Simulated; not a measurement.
# Two inputs for SiBr4

Cell: a COD entry (perhaps calculated rather than measured), its atoms then relaxed with PBE in this cell.

Space group P2_1/c (No. 14); a = 10.1319, b = 6.7002, c = 10.2389 Å, β = 102.66°.

| site | Wyckoff | site symmetry | x | y | z |
| --- | --- | --- | --- | --- | --- |
| Si | 4e | 1 | 0.2514 | 0.5750 | 0.6409 |
| Br5 | 4e | 1 | 0.1925 | 0.8864 | 0.5855 |
| Br9 | 4e | 1 | 0.3027 | 0.4198 | 0.4685 |
| Br13 | 4e | 1 | 0.0807 | 0.4205 | 0.6996 |
| Br17 | 4e | 1 | 0.4287 | 0.5720 | 0.8104 |

One atom of each set is listed.

Reference run. Computed with an electronic-structure code: DFT, PBE, plane waves and PAW, scalar-relativistic, 420 eV cutoff, Γ-centred 3×4×3 k-points, Fermi–Dirac smearing 0.02 eV.

Question: The input is changed as follows: `scf.algorithm`: not typed → density_mixing. What happens to V_zz (10²¹ V/m²) and η?

Answer: 

```tsv
site	V_zz reference	η reference	V_zz changed	η changed
Si	0.052	0.80	0.052	0.81
Br5	50.6	0.01	50.6	0.01
Br9	50.8	0.02	50.8	0.02
Br13	50.3	0.02	50.3	0.02
Br17	50.8	0.03	50.8	0.03
```

No V_zz moves by more than 0.01. Mixing, solver and start steer the path to self-consistency, not the state that is reached here.

Timing: of two timed runs behind this (inputs of 20 atoms), the shorter took 98 s of wall time and the longer 7.3 min, on one thread of Arm Neoverse V1. Launch command: `dft run input.yaml --threads 1 --pin off --max-ram 3072MiB --backend cpu --events-out ev --progress --plain --runs-dir out`. The hosts were shared, and the program was a development build.
